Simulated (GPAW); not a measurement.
# TiAu (Pm-3m) in GPAW: equation of state

How stiff is TiAu in PBEsol, and what volume does it want? The cell is scaled to several volumes.

All numbers are computed with GPAW 26.7.0; they aren't measurements. Logs are shortened: lines on timing, memory, paths and dates and some standing lists are left out, and cuts for length are marked. The log counts tension as positive stress, the text compression.

### Step 1. Starting point

The structure is cubic, space group Pm-3m (No. 221). The conventional cell has a = 3.254 Å, b = 3.254 Å, c = 3.254 Å, α = 90.00°, β = 90.00°, γ = 90.00°. Au (site symmetry m-3m) is surrounded by 8 Ti at 2.82 Å. Around Ti (site symmetry m-3m) lie 8 Au at 2.82 Å.

Measurements of this composition are mostly on another form, of space group No. 51.

### Step 2. Equation of state, PBEsol

The input, run.py:

```python
from ase import Atoms
from ase.eos import EquationOfState
from ase.io import Trajectory
from ase.units import GPa
from gpaw import GPAW, PW, setup_paths

setup_paths.insert(0, '.')

atoms = Atoms(['Au', 'Ti'],
              cell=[[3.254, 0.0, 0.0],
                    [0.0, 3.254, 0.0],
                    [0.0, 0.0, 3.254]],
              scaled_positions=[[0.0, 0.0, 0.0],
                                [0.5, 0.5, 0.5]],
              pbc=True)

traj = Trajectory('eos.traj', 'w')
volumes, energies = [], []
for x in [0.94, 0.96, 0.98, 1.0, 1.02, 1.04, 1.06]:
    a = atoms.copy()
    a.set_cell(atoms.cell * x**(1 / 3), scale_atoms=True)
    calc = GPAW(mode=PW(600),
                xc='PBEsol',
                kpts={'size': (8, 8, 8), 'gamma': True},
                occupations={'name': 'fermi-dirac', 'width': 0.05},
                nbands=24,
                convergence={'density': 1e-05, 'energy': 1e-05},
                maxiter=150,
                txt=f'eos-{x:.2f}.txt')
    a.calc = calc
    energies.append(a.get_potential_energy(force_consistent=True))
    volumes.append(a.get_volume())
    p = -a.get_stress()[:3].mean() / GPa
    calc.write(f'eos-{x:.2f}.gpw')
    traj.write(a)
    print(f'{x:.2f} {volumes[-1]:10.4f} A^3 {energies[-1]:14.6f} eV {p:9.3f} GPa', flush=True)

v0, e0, B = EquationOfState(volumes, energies, eos='birchmurnaghan').fit()
print(f'V0 = {v0:.4f} A^3, E0 = {e0:.6f} eV, B0 = {B / GPa:.2f} GPa')
```

Potentials or basis: PAW data sets generated in the run's folder for this functional, pw.

Started as:

```bash
> gpaw-setup -f PBEsol Au Ti
> OMP_NUM_THREADS=1 python run.py
```

The program printed:

```text
__  _  _
 | _ |_)|_||  |
 |__||  | ||/\| - 26.7.0

Input parameters:
  mode=PW(ecut=600.0),
  convergence={'density': 1e-05, 'energy': 1e-05},
  kpts=MonkhorstPack(size=(8, 8, 8), gamma=True),
  maxiter=150,
  nbands=24,
  occupations=Occupations(name='fermi-dirac', width=0.05),
  xc=XC(name='PBEsol')

Diagonalizing LCAO Hamiltonian
Converting LCAO to pw mode
   .-------.
  /|       |
 * |       |
 | |  Ti   |
 | .-------.
 |/       /
 Au------*

Atoms  # Å, Bohr magnetons
|   | symbol |        x |        y |        z |    initial magnetic moments |
|---|--------|----------|----------|----------|-----------------------------|
| 0 |     Au | 0.000000 | 0.000000 | 0.000000 | ( 0.0000,  0.0000,  0.0000) |
| 1 |     Ti | 1.593787 | 1.593787 | 1.593787 | ( 0.0000,  0.0000,  0.0000) |

Unit cell  # Å
| periodic |        x |        y |        z |  lengths |    angles |
|----------|----------|----------|----------|----------|-----------|
|      yes | 3.187573 | 0.000000 | 0.000000 | 3.187573 | 90.000000 |
|      yes | 0.000000 | 3.187573 | 0.000000 | 3.187573 | 90.000000 |
|      yes | 0.000000 | 0.000000 | 3.187573 | 3.187573 | 90.000000 |

Number of symmetries: 48
Symmetry operations  # r_c * U_cc + t_c -> r_c
|    | kind |            matrix            |
|----|------|------------------------------|
|  0 |  E   |  1, 0, 0,  0, 1, 0,  0, 0, 1 |
|  1 |  σ   |  1, 0, 0,  0, 1, 0,  0, 0,-1 |
|  2 |  σ   |  1, 0, 0,  0, 0, 1,  0, 1, 0 |
|  3 |  C4  |  1, 0, 0,  0, 0, 1,  0,-1, 0 |
|  4 |  C4  |  1, 0, 0,  0, 0,-1,  0, 1, 0 |
|  5 |  σ   |  1, 0, 0,  0, 0,-1,  0,-1, 0 |
|  6 |  σ   |  1, 0, 0,  0,-1, 0,  0, 0, 1 |
|  7 |  C2  |  1, 0, 0,  0,-1, 0,  0, 0,-1 |
|  8 |  σ   |  0, 1, 0,  1, 0, 0,  0, 0, 1 |
|  9 |  C2  |  0, 1, 0,  1, 0, 0,  0, 0,-1 |
| 10 |  C3  |  0, 1, 0,  0, 0, 1,  1, 0, 0 |
| 11 |  S6  |  0, 1, 0,  0, 0, 1, -1, 0, 0 |
| 12 |  S6  |  0, 1, 0,  0, 0,-1,  1, 0, 0 |
| 13 |  C3  |  0, 1, 0,  0, 0,-1, -1, 0, 0 |
| 14 |  C4  |  0, 1, 0, -1, 0, 0,  0, 0, 1 |
| 15 |  S4  |  0, 1, 0, -1, 0, 0,  0, 0,-1 |
| 16 |  C3  |  0, 0, 1,  1, 0, 0,  0, 1, 0 |
| 17 |  S6  |  0, 0, 1,  1, 0, 0,  0,-1, 0 |
| 18 |  σ   |  0, 0, 1,  0, 1, 0,  1, 0, 0 |
| 19 |  C4  |  0, 0, 1,  0, 1, 0, -1, 0, 0 |
| 20 |  C2  |  0, 0, 1,  0,-1, 0,  1, 0, 0 |
| 21 |  S4  |  0, 0, 1,  0,-1, 0, -1, 0, 0 |
| 22 |  S6  |  0, 0, 1, -1, 0, 0,  0, 1, 0 |
| 23 |  C3  |  0, 0, 1, -1, 0, 0,  0,-1, 0 |
| 24 |  S6  |  0, 0,-1,  1, 0, 0,  0, 1, 0 |
| 25 |  C3  |  0, 0,-1,  1, 0, 0,  0,-1, 0 |
| 26 |  C4  |  0, 0,-1,  0, 1, 0,  1, 0, 0 |
| 27 |  σ   |  0, 0,-1,  0, 1, 0, -1, 0, 0 |
| 28 |  S4  |  0, 0,-1,  0,-1, 0,  1, 0, 0 |
| 29 |  C2  |  0, 0,-1,  0,-1, 0, -1, 0, 0 |
| 30 |  C3  |  0, 0,-1, -1, 0, 0,  0, 1, 0 |
| 31 |  S6  |  0, 0,-1, -1, 0, 0,  0,-1, 0 |
| 32 |  C4  |  0,-1, 0,  1, 0, 0,  0, 0, 1 |
| 33 |  S4  |  0,-1, 0,  1, 0, 0,  0, 0,-1 |
| 34 |  S6  |  0,-1, 0,  0, 0, 1,  1, 0, 0 |
| 35 |  C3  |  0,-1, 0,  0, 0, 1, -1, 0, 0 |
| 36 |  C3  |  0,-1, 0,  0, 0,-1,  1, 0, 0 |
| 37 |  S6  |  0,-1, 0,  0, 0,-1, -1, 0, 0 |
| 38 |  σ   |  0,-1, 0, -1, 0, 0,  0, 0, 1 |
| 39 |  C2  |  0,-1, 0, -1, 0, 0,  0, 0,-1 |
| 40 |  σ   | -1, 0, 0,  0, 1, 0,  0, 0, 1 |
| 41 |  C2  | -1, 0, 0,  0, 1, 0,  0, 0,-1 |
| 42 |  C2  | -1, 0, 0,  0, 0, 1,  0, 1, 0 |
| 43 |  S4  | -1, 0, 0,  0, 0, 1,  0,-1, 0 |
| 44 |  S4  | -1, 0, 0,  0, 0,-1,  0, 1, 0 |
| 45 |  C2  | -1, 0, 0,  0, 0,-1,  0,-1, 0 |
| 46 |  C2  | -1, 0, 0,  0,-1, 0,  0, 0, 1 |
| 47 |  i   | -1, 0, 0,  0,-1, 0,  0, 0,-1 |

BZ-sampling:
  Number of BZ points: 512
  Number of IBZ points: 35

  Monkhorst-Pack size: [8, 8, 8]
  Monkhorst-Pack shift: [0.0625, 0.0625, 0.0625]

K-points  # in reciprocal-cell coordinates
|     |                                coordinates |     weight |
|-----|--------------------------------------------|------------|
|   0 | (  0.00000000,   0.00000000,   0.00000000) | 0.00195312 |
|   1 | (  0.12500000,   0.00000000,   0.00000000) | 0.01171875 |
|   2 | (  0.12500000,   0.12500000,   0.00000000) | 0.02343750 |
|   3 | (  0.12500000,   0.12500000,   0.12500000) | 0.01562500 |
|   4 | (  0.25000000,   0.00000000,   0.00000000) | 0.01171875 |
|   5 | (  0.25000000,   0.12500000,   0.00000000) | 0.04687500 |
|   6 | (  0.25000000,   0.12500000,   0.12500000) | 0.04687500 |
|   7 | (  0.25000000,   0.25000000,   0.00000000) | 0.02343750 |
|   8 | (  0.25000000,   0.25000000,   0.12500000) | 0.04687500 |
|   9 | (  0.25000000,   0.25000000,   0.25000000) | 0.01562500 |
| ... |                                            |            |
|  34 | (  0.50000000,   0.50000000,   0.50000000) | 0.00195312 |

Plane wave coefficients: 1108
Cutoff: 600.0 eV

Spin-components: 1 (collinear spins)
Bands:           24
Projectors:      12
Spin-degeneracy: 2
Datatype:        complex128

Parallelization:
  kpt:    1
  domain: 1
  band:   1

Density:
  Valence electrons: 23.0
  Components: 1
  Grid points: [20 20 20]
  Charge: 0.0  # |e|

Potential:
  Grid points: [20 20 20]

species:
  Au:
    name:    Gold
    Z:       79.0
    valence: 11
    core:    68
    charge:  0.0  # [|e|]
    compensation charges:
      type: gauss
      rc: 0.42  # [Å]
      lmax: 2
    cutoffs:
      filter: 2.33  # [Å]
      core: 2.81  # [Å]
    projectors
    | kind |    occ | energy [eV] | rcut [Å] |
    |------|--------|-------------|----------|
    |   6s |  1.000 |      -5.766 |    1.323 |
    |   6p |  0.000 |      -0.708 |    1.323 |
    |   5d | 10.000 |      -6.915 |    1.323 |
    |    s |        |      21.446 |    1.323 |
    |    p |        |      26.504 |    1.323 |
    |    d |        |      20.296 |    1.323 |

    Using partial waves for Au as LCAO basis

  Ti:
    name:    Titanium
    Z:       22.0
    valence: 12
    core:    10
    charge:  0.0  # [|e|]
    compensation charges:
      type: gauss
      rc: 0.38  # [Å]
      lmax: 2
    cutoffs:
      filter: 2.23  # [Å]
      core: 1.02  # [Å]
    projectors
    | kind |    occ | energy [eV] | rcut [Å] |
    |------|--------|-------------|----------|
    |   3s |  2.000 |     -62.441 |    1.270 |
    |   4s |  2.000 |      -4.477 |    1.270 |
    |   3p |  6.000 |     -38.776 |    1.058 |
    |   4p |  0.000 |      -1.449 |    1.058 |
    |   3d |  2.000 |      -4.275 |    1.058 |
    |    d |        |      22.937 |    1.058 |

    Using partial waves for Ti as LCAO basis

Reference energy: -539653.403370  # eV

eigensolver:
  PPCG
  Converge bands: occupied
  niter=2

density mixing:
  MSR1-Mixer
  Pratt-step length: 0.05
  Maximum mixing coefficient: 0.75
  Old densities: 10
  SVD Regularization: 0.005
  Good broyden scale: 1.0
  Trust region scale: 1.0
  Backstep threshold: 4.0
  History deletion threshold: 6.0
  Fourier metric: weight=20.0, sigma=0.015

occupation numbers:
  Fermi-Dirac:
    width: 0.0500  # eV

poisson solver:
  ecut: 4800.0  # eV

xc functional:
  name: PBEsol with 2 nearest neighbor stencil

convergence criteria:
- Maximum integral of absolute [dens]ity change: 1e-05 electrons / valence electron
- Maximum [total energy] change in last 3 cyles: 1e-05 eV / valence electron
- Maximum integral of absolute [eigenst]ate change: 4e-08 eV^2 / valence electron
maximum number of iterations: 150

SCF iterations
|iter     | |      energy | eigst |  dens |
|---------|-|-------------|-------|-------|
|iter:   1| |  -13.515764 | -0.05 |       |
|iter:   2| |  -12.888470 | -2.36 | -0.96 |
|iter:   3| |  -11.845531 | -1.76 | -1.07 |
|iter:   4| |  -11.689569 | -2.43 | -1.49 |
|iter:   5| |  -11.679253 | -3.74 | -2.05 |
|iter:   6| |  -11.675246 | -3.70 | -2.31 |
|iter:   7| |  -11.675273 | -5.09 | -3.16 |
|iter:   8| |  -11.675282c| -5.96 | -3.70 |
|iter:   9| |  -11.675282c| -7.54c| -4.37 |
|iter:  10| |  -11.675283c| -7.66c| -4.65 |
|iter:  11| |  -11.675283c| -8.45c| -5.93c|

Converged in 11 steps
Energy contributions relative to reference atoms: (reference = -539653.403370)

Energy contributions:
  Kinetic:          -5.710182
  Coulomb:           3.597486
  Zero:              0.235484
  External:          0.000000
  Xc:               -9.782511
  Entropy:          -0.031119
  Spinorbit:         0.000000
  ----------------------------
  Free energy:     -11.690842
  Extrapolated:    -11.675283

dipole moment: (-11.220834, -11.220834, -11.220834)  # |e|*Ang

Fermi level: 10.435
Eigenvalues  # (at kpt = [0.000, 0.000, 0.000])
| band index |      eig [eV] | occ [0-2] |
|------------|---------------|-----------|
|          0 |       -46.728 |     2.000 |
|        ... |               |           |
|          2 |       -23.021 |     2.000 |
|          3 |       -23.021 |     2.000 |
|          4 |         1.300 |     2.000 |
|          5 |         3.717 |     2.000 |
|          6 |         3.717 |     2.000 |
|          7 |         5.825 |     2.000 |
|          8 |         5.825 |     2.000 |
|          9 |         5.825 |     2.000 |
|         10 |        10.703 |     0.009 |
|         11 |        10.703 |     0.009 |
|         12 |        12.541 |     0.000 |
|         13 |        12.541 |     0.000 |
|         14 |        12.541 |     0.000 |
|         15 |        17.445 |     0.000 |
|         16 |        17.445 |     0.000 |
|         17 |        17.445 |     0.000 |
|        ... |               |           |
|         23 |        27.852 |     0.000 |

No gap
No difference between direct/indirect transitions

Stress tensor  # eV/Ang^3
|         x |         y |         z |
|-----------|-----------|-----------|
| -0.034799 |  0.000000 |  0.000000 |
|  0.000000 | -0.034799 |  0.000000 |
|  0.000000 |  0.000000 | -0.034799 |

# Writing to eos-0.94.gpw (mode='')
```

It took 1.7 min on 1 thread of Arm Neoverse V2, shared host; peak memory 0.26 GiB.

Results:

| Property | Result |
| --- | --- |
| Equilibrium volume | 16.77 Å³/atom |
| Bulk modulus | 160 GPa |
| Pressure derivative of the bulk modulus | 5.0 |

Energy against volume, from the lowest point:
| volume (Å³/atom) | energy (meV/atom) |
| --- | --- |
| 16.194 | 10.40 |
| 16.538 | 1.32 |
| 16.883 | 0.00 |
| 17.228 | 5.47 |
| 17.572 | 16.96 |
| 17.917 | 33.72 |
| 18.261 | 55.28 |

Caveat: with these Cu and Au data sets, volumes or pressures lay over 1.5 % or 2 GPa off other programs in two to four cells of ten. Spin-orbit coupling is left out, which matters for the levels of Au.
